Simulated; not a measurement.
Wires are cut from relaxed bulk ScAs (Fm-3m, 20.62 Å³/atom, gap on the mesh 0.00 eV); atoms and period are relaxed, and energies count from that bulk.

Theory: DFT PBE, scalar-relativistic, plane waves, PAW.

Cutoff 420 eV, Gaussian smearing of 0.05 eV, energies at zero smearing, symmetry of each start kept, no spin polarisation.

| start | atoms | k mesh | excess energy (eV per host atom) | line energy (eV/Å) | period (Å) | gap on the mesh (eV) | highest filled level or Fermi level under vacuum (eV) |
| --- | --- | --- | --- | --- | --- | --- | --- |
| [001] wire, 8 host atoms a period | 8 | 1×1×10 | 0.666 | 1.023 | 5.210 | 0.38 | - |
| [001] wire, 10 host atoms a period | 10 | 1×1×10 | 1.223 | 2.395 | 5.106 | 0 | 4.03 |

Spin polarisation was left out, and a magnetic state may lie lower.

Each run keeps its start's symmetry and one magnetic start, so lower states can exist.

Cost: 2 runs of about 5.4 core-minutes in all, on Intel Xeon 6975P-C (Granite Rapids) (shared hosts).